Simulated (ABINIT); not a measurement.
# Cu3Sn (Fm-3m) in ABINIT: single point with LDA

Aim: the single point of Cu3Sn with LDA.

Everything below comes from runs of ABINIT 10.8.3 (patched build). Logs are shortened: lines on timing, memory, paths and dates and some standing lists are left out, and cuts for length are marked. The log counts tension as positive stress, the text compression.

## Step 1: The cell of the first run

The structure is cubic, space group Fm-3m (No. 225). Conventional cell: a = 6.326 Å, b = 6.326 Å, c = 6.326 Å, α = 90.00°, β = 90.00°, γ = 90.00°. Around Sn (site symmetry m-3m) lie 8 Cu at 2.74 Å. Around Cu (site symmetry -43m) lie 4 Sn at 2.74 Å and 4 Cu at 2.74 Å. Around Cu (site symmetry m-3m) lie 8 Cu at 2.74 Å.

The cell comes from a database or a generator and needn't be the stable form of this composition.

## Step 2: Single point, LDA (cell stretched)

File run.abi:

```
# Pseudopotentials
pp_dirpath "./"
pseudos "Sn.hgh, Cu.hgh"

# Structure
acell 3*1.0
rprim
     0.0000000000     5.9774666985     5.9774666985
     5.9774666985     0.0000000000     5.9774666985
     5.9774666985     5.9774666985     0.0000000000
ntypat 2
znucl 50 29
natom 4
typat 1 2 2 2
xred
     0.0000000000     0.0000000000     0.0000000000
     0.2500000000     0.2500000000     0.2500000000
     0.7500000000     0.7500000000     0.7500000000
     0.5000000000     0.5000000000     0.5000000000
chkprim 0
chksymtnons 0
tolsym 1.0e-6

# Plane-wave basis
ecut 14.0

# k points
kptopt 1
ngkpt 6 6 6
nshiftk 1
shiftk 0.0 0.0 0.0

# Exchange and correlation
ixc 7

# Bands and occupations
nband 8
occopt 3
tsmear 0.05 eV

# SCF cycle
nstep 100
tolvrs 1.0e-10

# Output
iomode 3
prtwf 0
prteig 0
prtebands 0
enunit 1
prtvol 2
prtden 1
prtvha 1
prtvclmb 1
prtpot 1
prtelf 1
```

Potentials or basis: HGH LDA.

On the command line:

```
$ abinit run.abi > log 2>&1
```

run.abo:

```text
.Version 10.8.3 of ABINIT
 Symmetries : space group Fm -3 m (#225); Bravais cF (face-center cubic)
================================================================================
 Values of the parameters that define the memory need of the present run
     intxc =       0    ionmov =       0      iscf =       7    lmnmax =       6
     lnmax =       6     mgfft =      30  mpssoang =       3    mqgrid =    3001
     natom =       4  nloc_mem =       1    nspden =       1   nspinor =       1
    nsppol =       1      nsym =      48    n1xccc =       0    ntypat =       2
    occopt =       3   xclevel =       1
       mpw =        1079          nfft =       27000          nkpt =          16
================================================================================
================================================================================

--------------------------------------------------------------------------------
------------- Echo of variables that govern the present computation ------------
--------------------------------------------------------------------------------
 -outvars: echo values of preprocessed input variables --------
            acell      1.0000000000E+00  1.0000000000E+00  1.0000000000E+00 Bohr
              amu      1.18710000E+02  6.35460000E+01
          chkprim           0
      chksymtnons           0
             ecut      1.40000000E+01 Hartree
           enunit           1
              ixc           7
         kptrlatt        6    0    0      0    6    0      0    0    6
          kptrlen      5.07204868E+01
            natom           4
            nband           8
            ngfft          30      30      30
             nkpt          16
            nstep         100
             nsym          48
           ntypat           2
           occopt           3
        prtebands           0
           prteig           0
           prtelf           1
           prtpot           1
         prtvclmb           1
           prtvha           1
           prtvol           2
            prtwf           0
            rprim      0.0000000000E+00  5.9774666985E+00  5.9774666985E+00
                       5.9774666985E+00  0.0000000000E+00  5.9774666985E+00
                       5.9774666985E+00  5.9774666985E+00  0.0000000000E+00
          spgroup         225
           tolsym      1.00000000E-06
           tolvrs      1.00000000E-10
           tsmear      1.83746611E-03 Hartree
            typat      1  2  2  2
           xangst      0.0000000000E+00  0.0000000000E+00  0.0000000000E+00
                       1.5815695768E+00  1.5815695768E+00  1.5815695768E+00
                       4.7447087304E+00  4.7447087304E+00  4.7447087304E+00
                       3.1631391536E+00  3.1631391536E+00  3.1631391536E+00
            xcart      0.0000000000E+00  0.0000000000E+00  0.0000000000E+00
                       2.9887333492E+00  2.9887333492E+00  2.9887333492E+00
                       8.9662000478E+00  8.9662000478E+00  8.9662000478E+00
                       5.9774666985E+00  5.9774666985E+00  5.9774666985E+00
             xred      0.0000000000E+00  0.0000000000E+00  0.0000000000E+00
                       2.5000000000E-01  2.5000000000E-01  2.5000000000E-01
                       7.5000000000E-01  7.5000000000E-01  7.5000000000E-01
                       5.0000000000E-01  5.0000000000E-01  5.0000000000E-01
            znucl       50.00000   29.00000

================================================================================

 chkinp: Checking input parameters for consistency.

================================================================================
== DATASET  1 ==================================================================

--- !DatasetInfo
iteration_state: {dtset: 1, }
dimensions: {natom: 4, nkpt: 16, mband: 8, nsppol: 1, nspinor: 1, nspden: 1, mpw: 1079, }
cutoff_energies: {ecut:  14.0, pawecutdg:  -1.0, }
electrons: {nelect:   7.00000000E+00, charge:   0.00000000E+00, occopt:   3.00000000E+00, tsmear:   1.83746611E-03, }
meta: {optdriver: 0, ionmov: 0, optcell: 0, iscf: 7, paral_kgb: 0, }
...

 Exchange-correlation functional for the present dataset will be:
  LDA: Perdew-Wang 92 LSD fit to Ceperley-Alder data - ixc=7
  J.P.Perdew and Y.Wang, PRB 45, 13244 (1992)

 Real(R)+Recip(G) space primitive vectors, cartesian coordinates (Bohr,Bohr^-1):
 R(1)=  0.0000000  5.9774667  5.9774667  G(1)= -0.0836475  0.0836475  0.0836475
[... 125 lines left out ...]
   0.5000  0.1667  0.0000    1  5.30707E-11 kpt; spin; max resid(k); each band:
  3.23E-16 2.60E-15 5.29E-16 4.77E-16 4.28E-15 4.20E-16 1.22E-15 5.31E-11
  -0.3333  0.1667  0.0000    1  8.17799E-07 kpt; spin; max resid(k); each band:
  5.50E-16 2.90E-15 6.32E-16 3.67E-16 2.44E-15 1.50E-15 4.48E-15 8.18E-07
  -0.1667  0.1667  0.0000    1  3.90731E-07 kpt; spin; max resid(k); each band:
  1.35E-15 3.28E-15 1.24E-17 1.66E-17 1.44E-15 3.50E-12 3.91E-07 4.30E-09
   0.3333  0.3333  0.0000    1  1.42691E-10 kpt; spin; max resid(k); each band:
  9.24E-16 3.26E-16 5.86E-16 5.81E-16 1.26E-15 1.66E-17 5.64E-14 1.43E-10
   0.5000  0.3333  0.0000    1  4.31588E-15 kpt; spin; max resid(k); each band:
  6.85E-16 9.21E-16 2.79E-15 6.45E-16 4.32E-15 1.87E-15 1.02E-15 1.72E-15
  -0.3333  0.3333  0.0000    1  8.02872E-08 kpt; spin; max resid(k); each band:
  1.18E-16 4.76E-15 3.86E-17 7.28E-16 5.04E-15 2.63E-14 9.30E-12 8.03E-08
   0.5000  0.5000  0.0000    1  6.81878E-14 kpt; spin; max resid(k); each band:
  7.82E-16 4.33E-17 1.16E-15 1.16E-15 8.24E-16 1.46E-17 6.82E-14 3.98E-14
   0.5000  0.3333  0.1667    1  2.71696E-05 kpt; spin; max resid(k); each band:
  8.92E-16 3.24E-15 2.84E-16 2.14E-15 2.76E-15 2.64E-16 1.34E-15 2.72E-05
  -0.3333  0.3333  0.1667    1  9.77544E-15 kpt; spin; max resid(k); each band:
  7.90E-17 2.98E-15 2.54E-16 3.24E-15 4.42E-15 1.32E-15 3.01E-15 9.78E-15
  -0.3333  0.5000  0.1667    1  4.18013E-15 kpt; spin; max resid(k); each band:
  2.92E-16 2.21E-16 4.18E-15 3.04E-16 2.73E-15 2.85E-16 1.63E-15 3.20E-16
 reduced coordinates (array xred) for    4 atoms
       0.000000000000      0.000000000000      0.000000000000
       0.250000000000      0.250000000000      0.250000000000
       0.750000000000      0.750000000000      0.750000000000
       0.500000000000      0.500000000000      0.500000000000
 rms dE/dt=  0.0000E+00; max dE/dt=  0.0000E+00; dE/dt below (all hartree)
    1       0.000000000000      0.000000000000      0.000000000000
    2       0.000000000000      0.000000000000      0.000000000000
    3       0.000000000000      0.000000000000      0.000000000000
    4       0.000000000000      0.000000000000      0.000000000000

 cartesian coordinates (angstrom) at end:
    1      0.00000000000000     0.00000000000000     0.00000000000000
    2      1.58156957681594     1.58156957681594     1.58156957681594
    3      4.74470873044783     4.74470873044783     4.74470873044783
    4      3.16313915363188     3.16313915363188     3.16313915363188

 cartesian forces (hartree/bohr) at end:
    1     -0.00000000000000    -0.00000000000000    -0.00000000000000
    2     -0.00000000000000    -0.00000000000000    -0.00000000000000
    3     -0.00000000000000    -0.00000000000000    -0.00000000000000
    4     -0.00000000000000    -0.00000000000000    -0.00000000000000
 frms,max,avg= 0.0000000E+00 0.0000000E+00   0.000E+00  0.000E+00  0.000E+00 h/b

 cartesian forces (eV/Angstrom) at end:
    1     -0.00000000000000    -0.00000000000000    -0.00000000000000
    2     -0.00000000000000    -0.00000000000000    -0.00000000000000
    3     -0.00000000000000    -0.00000000000000    -0.00000000000000
    4     -0.00000000000000    -0.00000000000000    -0.00000000000000
 frms,max,avg= 0.0000000E+00 0.0000000E+00   0.000E+00  0.000E+00  0.000E+00 e/A
 length scales=  1.000000000000  1.000000000000  1.000000000000 bohr
              =  0.529177210544  0.529177210544  0.529177210544 angstroms
 Fermi (or HOMO) energy (eV) =  -1.36045   Average Vxc (eV)=  -7.91285
 Eigenvalues (   eV  ) for nkpt=  16  k points:
 kpt#   1, nband=  8, wtk=  0.00463, kpt=  0.0000  0.0000  0.0000 (reduced coord)
 -10.09193    0.65131    0.65131    0.65131    2.25098    2.85925    2.85925    2.85925
 kpt#   2, nband=  8, wtk=  0.03704, kpt=  0.1667  0.0000  0.0000 (reduced coord)
  -9.87926   -2.11584    0.19585    0.19585    2.08120    3.56307    3.56307    4.65203
 kpt#   3, nband=  8, wtk=  0.03704, kpt=  0.3333  0.0000  0.0000 (reduced coord)
  -9.24264   -4.95325   -0.26003   -0.26003    1.61940    2.45440    2.45440    4.10355
 kpt#   4, nband=  8, wtk=  0.01852, kpt=  0.5000  0.0000  0.0000 (reduced coord)
  -8.60943   -6.36032   -0.38902   -0.38902    1.50414    1.90335    1.90335    3.58441
 kpt#   5, nband=  8, wtk=  0.02778, kpt=  0.1667  0.1667  0.0000 (reduced coord)
  -9.80522   -1.35122   -0.86838   -0.86838    1.54441    2.06515    4.93497    5.11717
 kpt#   6, nband=  8, wtk=  0.11111, kpt=  0.3333  0.1667  0.0000 (reduced coord)
  -9.29425   -3.92466   -1.48995   -1.44145    0.67752    2.61920    4.47511    4.80599
 kpt#   7, nband=  8, wtk=  0.11111, kpt=  0.5000  0.1667  0.0000 (reduced coord)
  -8.51128   -5.91373   -2.40347   -1.36818    0.47966    3.60990    3.87150    5.48525
 kpt#   8, nband=  8, wtk=  0.11111, kpt= -0.3333  0.1667  0.0000 (reduced coord)
  -8.76262   -5.41495   -2.82657   -0.65705    1.15348    3.07192    3.60437    5.99960
 kpt#   9, nband=  8, wtk=  0.05556, kpt= -0.1667  0.1667  0.0000 (reduced coord)
  -9.51700   -3.27198   -2.30389    0.41743    2.44158    3.16902    3.71671    3.75645
 kpt#  10, nband=  8, wtk=  0.02778, kpt=  0.3333  0.3333  0.0000 (reduced coord)
  -8.90585   -3.88645   -2.22019   -2.22019   -0.83813    0.25880    7.43053    7.43053
 kpt#  11, nband=  8, wtk=  0.11111, kpt=  0.5000  0.3333  0.0000 (reduced coord)
  -8.18604   -5.12892   -3.92179   -2.34072   -0.70720    1.69756    6.65936    7.04114
 kpt#  12, nband=  8, wtk=  0.05556, kpt= -0.3333  0.3333  0.0000 (reduced coord)
  -8.05822   -5.23803   -4.85593   -1.78793   -0.09996    5.00002    5.48469    6.13788
 kpt#  13, nband=  8, wtk=  0.01389, kpt=  0.5000  0.5000  0.0000 (reduced coord)
  -7.88572   -5.68942   -2.67753   -2.67753   -1.64870   -0.18699    9.01175    9.01175
 kpt#  14, nband=  8, wtk=  0.11111, kpt=  0.5000  0.3333  0.1667 (reduced coord)
  -8.64823   -4.64587   -3.60318   -2.36957    1.56848    2.65125    3.42825    7.25215
 kpt#  15, nband=  8, wtk=  0.11111, kpt= -0.3333  0.3333  0.1667 (reduced coord)
  -8.05386   -5.57670   -3.97377   -3.04671    2.05539    2.62156    5.34903    5.43362
 kpt#  16, nband=  8, wtk=  0.05556, kpt= -0.3333  0.5000  0.1667 (reduced coord)
  -7.79476   -5.27626   -4.05103   -4.04173    1.06369    2.20444    5.30569    6.38214
 Total charge density [el/Bohr^3]
)     Maximum=    3.5071E-02  at reduced coord.    0.9000    0.9000    0.9333
)Next maximum=    3.5071E-02  at reduced coord.    0.2667    0.9000    0.9333
)     Minimum=    2.5668E-05  at reduced coord.    0.0000    0.0000    0.0000
)Next minimum=    5.0745E-05  at reduced coord.    0.0333    0.0000    0.0000
   Integrated=    7.0000E+00

--- !EnergyTerms
iteration_state     : {dtset: 1, }
comment             : Components of total free energy in Hartree
kinetic             :  1.67548158797612E+00
hartree             :  1.14274832233560E-01
xc                  : -1.65751145251665E+00
Ewald energy        : -4.76993153662473E+00
psp_core            :  5.18202928871161E-01
local_psp           : -3.98837825344713E-01
non_local_psp       : -6.45877982346513E-01
internal            : -5.16419944775177E+00
'-kT*entropy'       : -6.40099844781058E-04
total_energy        : -5.16483954759655E+00
total_energy_eV     : -1.40542443828167E+02
band_energy         : -1.29930645417665E+00
...

 Cartesian components of stress tensor (hartree/bohr^3)
  sigma(1 1)=  2.15369683E-03  sigma(3 2)=  0.00000000E+00
  sigma(2 2)=  2.15369683E-03  sigma(3 1)=  0.00000000E+00
  sigma(3 3)=  2.15369683E-03  sigma(2 1)=  0.00000000E+00

-Cartesian components of stress tensor (GPa)         [Pressure= -6.3364E+01 GPa]
- sigma(1 1)=  6.33639483E+01  sigma(3 2)=  0.00000000E+00
- sigma(2 2)=  6.33639483E+01  sigma(3 1)=  0.00000000E+00
- sigma(3 3)=  6.33639483E+01  sigma(2 1)=  0.00000000E+00

== END DATASET(S) ==============================================================
================================================================================

 -outvars: echo values of variables after computation  --------
            acell      1.0000000000E+00  1.0000000000E+00  1.0000000000E+00 Bohr
           etotal     -5.1648395476E+00
            fcart     -0.0000000000E+00 -0.0000000000E+00 -0.0000000000E+00
                      -0.0000000000E+00 -0.0000000000E+00 -0.0000000000E+00
                      -0.0000000000E+00 -0.0000000000E+00 -0.0000000000E+00
                      -0.0000000000E+00 -0.0000000000E+00 -0.0000000000E+00
            rprim      0.0000000000E+00  5.9774666985E+00  5.9774666985E+00
                       5.9774666985E+00  0.0000000000E+00  5.9774666985E+00
                       5.9774666985E+00  5.9774666985E+00  0.0000000000E+00
           strten      2.1536968269E-03  2.1536968269E-03  2.1536968269E-03
                       0.0000000000E+00  0.0000000000E+00  0.0000000000E+00
           xangst      0.0000000000E+00  0.0000000000E+00  0.0000000000E+00
                       1.5815695768E+00  1.5815695768E+00  1.5815695768E+00
                       4.7447087304E+00  4.7447087304E+00  4.7447087304E+00
                       3.1631391536E+00  3.1631391536E+00  3.1631391536E+00
             xred      0.0000000000E+00  0.0000000000E+00  0.0000000000E+00
                       2.5000000000E-01  2.5000000000E-01  2.5000000000E-01
                       7.5000000000E-01  7.5000000000E-01  7.5000000000E-01
                       5.0000000000E-01  5.0000000000E-01  5.0000000000E-01
 Calculation completed.
```

Run time: 3.5 s. Hardware: 1 thread of AMD EPYC 7R32 (Zen 2), shared host; peak memory 0.06 GiB.

What came out:

```yaml
Free_energy: -140.5424 eV
Pressure: -63.4 GPa
Band_gap_on_the_k_mesh: none (metal or under the smearing width)
Valence_electrons_inside_the_program's_atomic_spheres: Sn 0.92; Cu 0.33, 0.29
```

Caveat: HGH potentials are hard and often keep d shells in the core, so these values are rough.
